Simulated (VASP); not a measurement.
# TiSi (Amm2) in VASP: a series of runs

The runs below take TiSi through single point, with HSE(alpha, omega).

Everything below comes from runs of VASP 6.6.1. Logs are shortened: lines on timing, memory, paths and dates and some standing lists are left out, and cuts for length are marked.

**1. The crystal as given**

Symmetry: Amm2, No. 38, orthorhombic system. Conventional cell: a = 3.799 Å, b = 3.613 Å, c = 4.279 Å, α = 90.00°, β = 90.00°, γ = 90.00°. Ti (site symmetry mm2) has 8 Si at 2.62 to 2.90 Å and 4 Ti at 2.80 Å as nearest neighbours. Si (site symmetry mm2) has 8 Ti at 2.62 to 2.90 Å and 4 Si at 2.80 Å as nearest neighbours.

The cell comes from a database or a generator and needn't be the stable form of this composition.

**2. Single point, HSE(alpha, omega)**

POSCAR

```
TiSi
1.0
    3.7989490000      0.0000000000      0.0000000000
    0.0000000000      1.8066970000      2.1394810000
    0.0000000000     -1.8066970000      2.1394810000
Ti Si
1 1
Direct
    0.0000000000      0.0448360000      0.0448360000
    0.5000000000      0.5566640000      0.5566640000
```

INCAR.step1

```
PREC = Accurate ; ENCUT = 520
EDIFF = 1E-5 ; ISMEAR = -1
SIGMA = 0.05 ; LREAL = F
LASPH = T ; NELM = 100
ALGO = Normal ; ISIF = 2
LWAVE = T ; GGA = PE
```

INCAR.step2

```
PREC = Accurate ; ENCUT = 520
EDIFF = 1E-6 ; ISMEAR = -1
SIGMA = 0.05 ; LREAL = F
LASPH = T ; NELM = 100
ALGO = Normal ; ISIF = 2
LWAVE = F ; LCHARG = F
GGA = PE ; LHFCALC = T
HFSCREEN = 0.2 ; AEXX = 0.25
PRECFOCK = Fast ; ISTART = 1
```

KPOINTS

```
regular mesh
0
Gamma
  4 5 5
```

Potentials or basis: VASP PAW PBE potentials, release 64 (Ti_sv, Si).

Started as:

```
cat potpaw_PBE.64/Ti_sv/POTCAR potpaw_PBE.64/Si/POTCAR > POTCAR
cp INCAR.step1 INCAR
mpirun -np 1 vasp_std > vasp.out
cp INCAR.step2 INCAR
mpirun -np 1 vasp_std > vasp.out
```

OUTCAR:

```text
PREC = Accurate
   ENCUT = 520
   EDIFF = 1E-6
   ISMEAR = -1
   LREAL = F
   LASPH = T
   NELM = 100
   ISIF = 2
   GGA = PE
   LHFCALC = T
   HFSCREEN = 0.2
   AEXX = 0.25
   PRECFOCK = Fast
   ISTART = 1

 ion  position               nearest neighbor table
   1  0.000  0.045  0.045-   2 2.62   2 2.62   2 2.62   2 2.62   2 2.82   2 2.82   2 2.90   2 2.90

   2  0.500  0.557  0.557-   1 2.62   1 2.62   1 2.62   1 2.62   1 2.82   1 2.82   1 2.90   1 2.90

  LATTYP: Found a base centered orthorhombic cell.
 ALAT       =     3.6133940000
 B/A-ratio  =     1.1841946934
 C/A-ratio  =     1.0513519976

  Lattice vectors:

 A1 = (   0.0000000000,   1.8066970000,  -2.1394810000)
 A2 = (   0.0000000000,   1.8066970000,   2.1394810000)
 A3 = (   3.7989490000,   0.0000000000,   0.0000000000)

Analysis of symmetry for initial positions (statically):
=====================================================================
 Subroutine PRICEL returns:
 Original cell was already a primitive cell.

 Routine SETGRP: Setting up the symmetry group for a
 base centered orthorhombic supercell.

 Subroutine GETGRP returns: Found  4 space group operations
 (whereof  4 operations were pure point group operations)
 out of a pool of  8 trial point group operations.

The static configuration has the point symmetry C_2v.

Analysis of symmetry for dynamics (positions and initial velocities):
=====================================================================
 Subroutine PRICEL returns:
 Original cell was already a primitive cell.

 Routine SETGRP: Setting up the symmetry group for a
 base centered orthorhombic supercell.

 Subroutine GETGRP returns: Found  4 space group operations
 (whereof  4 operations were pure point group operations)
 out of a pool of  8 trial point group operations.

The dynamic configuration has the point symmetry C_2v.

 Subroutine INISYM returns: Found  4 space group operations
 (whereof  4 operations are pure point group operations),
 and found     1 'primitive' translations

----------------------------------------------------------------------------------------

                                     Primitive cell

  volume of cell :      29.3689

  direct lattice vectors                    reciprocal lattice vectors
     3.798949000  0.000000000  0.000000000     0.263230699  0.000000000  0.000000000
[... 95 lines left out ...]
   TEBEG  =    0.0;   TEEND  =   0.0 temperature during run
   PSTRESS=    0.0 pullay stress
   NELECT =      16.0000    total number of electrons
   NUPDOWN=      -1.0000    fix difference up-down
   EMIN   =  10.00;   EMAX   =-10.00  energy-range for DOS
   EFERMI =   0.00;   METHOD = LEGACY
   ISMEAR =    -1;   SIGMA  =   0.05  broadening in eV -4-tet -1-fermi 0-gaus
   EFERMI_NEDOS =   21; number of points for ismear=-14 and -15
   IALGO  =     38    algorithm
   IMIX   =      1    mixing-type and parameters
     AMIX     =   0.40;   BMIX     =  1.00
     AMIX_MAG =   1.60;   BMIX_MAG =  1.00
  volume/ion in A,a.u.               =      14.68        99.10
  Fermi-wavevector in a.u.,A,eV,Ry     =   1.337065  2.526686 24.323706  1.787742
  Thomas-Fermi vector in A             =   2.465642
   LORBIT       =      0    0 simple, 1 ext, 2 COOP (PROOUT), +10 PAW based schemes
   GGA     = PE    functional components
   LHFCALC =     T    Hartree Fock is set to
   PRECFOCK=fast      Normal, Fast or Accurate (Low or Medium for compatibility)
   ENCUT4O =  -1.0   cutoff for four orbital integrals eV
   NKREDX  =     1    reduce k-point grid by
   NKREDY  =     1    reduce k-point grid by
   NKREDZ  =     1    reduce k-point grid by
   AEXX    =    0.2500 exact exchange contribution
   HFSCREEN=    0.2000 screening length (either q_TF or 0.3 A-1)
   HFSCREENC=   0.2000 screening length for correlation (either q_TF or 0.3 A-1)
   ENCUTFOCK=  -1.0 apply spherical cutoff to Coloumb kernel
   IVDW    =     0    specifies the selected vdW correction
   LEPSILON=     F    determine dielectric tensor
   LRPA    =     F    only Hartree local field effects (RPA)
 non-spin polarized calculation
  energy-cutoff  :      520.00
  volume of cell :       29.37
 maximum number of plane-waves:       798
  NGX = 16; NGY = 12; NGZ = 12

 number of electron      16.0000003 magnetization

 Free energy of the ion-electron system (eV)
  ---------------------------------------------------
  ext. energy  EPLUGINS =         0.00000000
  ---------------------------------------------------
  free energy    TOTEN  =       -16.85377365 eV

  energy without entropy =      -16.84711783  energy(sigma->0) =      -16.85044574

 E-fermi :   9.9860     XC(G=0):  -9.5970

 val. band max:        9.9618944784   @ k =   0.2500   0.4000   0.4000
 cond. band min:      10.0680562346   @ k =   0.2500   0.2000   0.2000
 fundamental gap:      0.1061617562
 Fermi energy:         9.9859826095

 k-point     1 :       0.0000    0.0000    0.0000
  band No.  band energies     occupation
      1     -51.4812      2.00000
      2     -26.2869      2.00000
      3     -25.8308      2.00000
      4     -25.6875      2.00000
      5      -3.2417      2.00000
      6       7.3137      2.00000
      7       7.9762      2.00000
      8       8.4208      2.00000
      9      12.3033      0.00000
     10      13.4174      0.00000
     11      13.9875      0.00000
     12      15.8118      0.00000
[... 331 lines left out ...]
 k-point    24 :       0.5000    0.4000    0.4000
  band No.  band energies     occupation
      1     -51.3550      2.00000
      2     -26.2423      2.00000
      3     -26.1907      2.00000
      4     -26.1745      2.00000
      5       2.7585      2.00000
      6       5.7909      2.00000
      7       6.5547      2.00000
      8       8.6888      2.00000
      9      11.6587      0.00000
     10      12.7500      0.00000
     11      12.7748      0.00000
     12      13.3611      0.00000

 [... further k-points ...]
[... 5 lines left out ...]
  --------------------------------------------------------------------------------------
  -------------------------------------------------------------------------------------
  Total       -1.1297633     -0.6254910      0.6366871      0.0000000      0.0000000      0.0000000
  in kB      -61.6326467    -34.1227800     34.7335714      0.0000000      0.0000000      0.0000000
  external PRESSURE =     -20.3406184 kB  Pullay stress =       0.0000000 kB

 VOLUME and BASIS-vectors are now :
 -----------------------------------------------------------------------------
  energy-cutoff  :      520.00
  volume of cell :       29.37
      direct lattice vectors                 reciprocal lattice vectors
     3.798949000  0.000000000  0.000000000     0.263230699  0.000000000  0.000000000
     0.000000000  1.806697000  2.139481000     0.000000000  0.276748121  0.233701538
     0.000000000 -1.806697000  2.139481000     0.000000000 -0.276748121  0.233701538

 POSITION                                       TOTAL-FORCE (eV/Angst)
 -----------------------------------------------------------------------------------
      0.00000      0.00000      0.19185         0.000000      0.000000      0.022997
      1.89947      0.00000      2.38194         0.000000      0.000000     -0.022997
 -----------------------------------------------------------------------------------
    total drift:                               -0.000000      0.000002      0.000055

  FREE ENERGIE OF THE ION-ELECTRON SYSTEM (eV)
  ---------------------------------------------------
  free  energy   TOTEN  =       -16.8537736460 eV

  energy  without entropy=      -16.8471178325  energy(sigma->0) =      -16.85044574
```

OSZICAR.step1:

```text
N       E                     dE             d eps       ncg     rms          rms(c)
DAV:   1     0.945836216365E+02    0.94584E+02   -0.75732E+03   648   0.145E+03
DAV:   2    -0.777719312192E+01   -0.10236E+03   -0.97969E+02   660   0.345E+02
DAV:   3    -0.156890708706E+02   -0.79119E+01   -0.74419E+01  1108   0.801E+01
DAV:   4    -0.159146328617E+02   -0.22556E+00   -0.22264E+00   772   0.132E+01
DAV:   5    -0.159250974872E+02   -0.10465E-01   -0.10462E-01   972   0.247E+00    0.113E+01
DAV:   6    -0.145161523949E+02    0.14089E+01   -0.11246E+01   804   0.390E+01    0.423E+00
DAV:   7    -0.142778479951E+02    0.23830E+00   -0.15114E+00   784   0.140E+01    0.278E+00
DAV:   8    -0.142676942700E+02    0.10154E-01   -0.24040E-01   768   0.585E+00    0.937E-01
DAV:   9    -0.142589876982E+02    0.87066E-02   -0.47036E-02   816   0.296E+00    0.296E-01
DAV:  10    -0.142594875636E+02   -0.49987E-03   -0.30821E-03   788   0.586E-01    0.869E-02
DAV:  11    -0.142594774177E+02    0.10146E-04   -0.62491E-04   772   0.246E-01    0.913E-02
DAV:  12    -0.142594625331E+02    0.14885E-04   -0.10984E-04   880   0.128E-01    0.983E-03
DAV:  13    -0.142594605251E+02    0.20080E-05   -0.29861E-06   412   0.233E-02
   1 F= -.14259461E+02 E0= -.14250176E+02  d E =-.185681E-01
```

Wall time 5.9 min (1 thread of Intel Xeon Platinum 8375C at 2.90GHz (Ice Lake), shared host); peak memory 0.25 GiB.

Results:

- Free energy: -16.8538 eV
- Pressure: -2.0 GPa
- Largest force: 0.023 eV/Å
- Band gap on the k mesh: none (metal or under the smearing width)

Forces on the atoms (eV/Å):
```
Ti   0.000  0.000  0.023
Si   0.000  0.000 -0.023
```

Caveat: the k mesh is coarse (spacing up to 0.46 Å⁻¹), so the values aren't converged, least of all with exact exchange; the PAW data sets were made with another functional, which shifts forces and pressure a little.

**3. Single point, HSE(alpha, omega)**

POSCAR is that of step 2.

INCAR.step1 is that of step 2.

Edit INCAR.step2 of step 2 so:

```diff
@@ -7,3 +7,3 @@
 GGA = PE ; LHFCALC = T
-HFSCREEN = 0.2 ; AEXX = 0.25
+HFSCREEN = 0.3 ; AEXX = 0.25
 PRECFOCK = Fast ; ISTART = 1
```

KPOINTS is that of step 2.

Potentials or basis: VASP PAW PBE potentials, release 64 (Ti_sv, Si).

Started as:

```
cat potpaw_PBE.64/Ti_sv/POTCAR potpaw_PBE.64/Si/POTCAR > POTCAR
cp INCAR.step1 INCAR
mpirun -np 1 vasp_std > vasp.out
cp INCAR.step2 INCAR
mpirun -np 1 vasp_std > vasp.out
```

Run time: 7.8 min. Hardware: 1 thread of Intel Xeon Platinum 8375C at 2.90GHz (Ice Lake), shared host; peak memory 0.25 GiB.

The run converged. Its results:

* Free energy: -16.2918 eV
* Pressure: -1.7 GPa
* Largest force: 0.024 eV/Å
* Band gap on the k mesh: none (metal or under the smearing width)

Forces on the atoms (eV/Å):
```
Ti   0.000  0.000  0.024
Si   0.000  0.000 -0.024
```

Stress tensor (GPa, compression positive):
```
-5.46  0.00  0.00
 0.00 -2.63  0.00
 0.00  0.00  2.86
```

Levels at points of the mesh, in eV from the Fermi level:
| k point | band 6 | band 7 | band 8 | band 9 | band 10 | band 11 |
| --- | --- | --- | --- | --- | --- | --- |
| (0.00, 0.00, 0.00) | -2.56 | -1.90 | -1.42 | 2.20 | 3.27 | 3.83 |
| (0.50, 0.00, 0.00) | -7.31 | -1.06 | 0.89 | 1.05 | 2.51 | 3.96 |

Caveat: the k mesh is coarse (spacing up to 0.46 Å⁻¹), so the values aren't converged, least of all with exact exchange; the PAW data sets were made with another functional, which shifts forces and pressure a little.

**4. Single point, HSE(alpha, omega)**

POSCAR is that of step 3.

INCAR.step1 is that of step 3.

Edit INCAR.step2 of step 3 so:

```diff
@@ -7,3 +7,3 @@
 GGA = PE ; LHFCALC = T
-HFSCREEN = 0.3 ; AEXX = 0.25
+HFSCREEN = 0.4 ; AEXX = 0.25
 PRECFOCK = Fast ; ISTART = 1
```

KPOINTS is that of step 3.

Started as:

```
cat potpaw_PBE.64/Ti_sv/POTCAR potpaw_PBE.64/Si/POTCAR > POTCAR
cp INCAR.step1 INCAR
mpirun -np 1 vasp_std > vasp.out
cp INCAR.step2 INCAR
mpirun -np 1 vasp_std > vasp.out
```

Wall time 6.3 min (1 thread of Intel Xeon Platinum 8375C at 2.90GHz (Ice Lake), shared host); peak memory 0.24 GiB.

Results (log left out):

```yaml
Free_energy: -15.8610 eV
Pressure: -1.4 GPa
Largest_force: 0.029 eV/Å
Band_gap_on_the_k_mesh: none (metal or under the smearing width)
```

Forces on the atoms (eV/Å):
```
Ti   0.000  0.000  0.029
Si   0.000  0.000 -0.029
```

Stress tensor (GPa, compression positive):
```
-4.78  0.00  0.00
 0.00 -1.94  0.00
 0.00  0.00  2.39
```

Levels at points of the mesh, in eV from the Fermi level:
| k point | band 4 | band 5 | band 6 | band 7 | band 8 | band 9 | band 10 | band 11 | band 12 |
| --- | --- | --- | --- | --- | --- | --- | --- | --- | --- |
| (0.00, 0.00, 0.00) | -35.27 | -12.77 | -2.49 | -1.82 | -1.31 | 2.10 | 3.13 | 3.67 | 5.61 |
| (0.50, 0.00, 0.00) | -35.27 | -11.25 | -7.12 | -0.97 | 0.86 | 0.97 | 2.39 | 3.80 | 7.51 |

Caveat: the k mesh is coarse (spacing up to 0.46 Å⁻¹), so the values aren't converged, least of all with exact exchange; the PAW data sets were made with another functional, which shifts forces and pressure a little.

**5. The reference run**

An earlier run on the cell as given: functional PBEsol; potentials or basis VASP PAW PBE potentials, release 64 (Ti_sv, Si); cutoff 520 eV; k mesh 7 × 10 × 10; occupations fermi-dirac, width 0.05 eV; no spin polarisation.

- Pressure: -4.4 GPa
- Largest force: 0.042 eV/Å
- Band gap on the k mesh: none (metal or under the smearing width)

**6. Overview**

| level | k mesh | screening parameter | grid for exact exchange (PRECFOCK) | ladder | mesh quality | gap on the mesh (eV) | pressure (GPa) | largest force (eV/Å) |
| --- | --- | --- | --- | --- | --- | --- | --- | --- |
| HSE(alpha, omega) | 4 × 5 × 5 | 0.2 | Fast | - | coarse | none | -2.0 | 0.02 |
| HSE(alpha, omega) | 4 × 5 × 5 | 0.3 | Fast | - | coarse | none | -1.7 | 0.02 |
| HSE(alpha, omega) | 4 × 5 × 5 | 0.4 | Fast | - | coarse | none | -1.4 | 0.03 |
| PBEsol | 7 × 10 × 10 | - | - | free | not flagged | none | -4.4 | 0.04 |

Alike in all rows: task single point; potentials or basis VASP PAW PBE potentials, release 64 (Ti_sv, Si); no spin polarisation; cell as given; cutoff (eV) 520; smearing fermi-dirac 0.05 eV.

Caveats: some runs use coarse meshes; the PAW data sets were made with another functional, which shifts forces and pressure a little.

Total energies depend on the potentials used, so only differences within one code and one set of settings carry meaning.
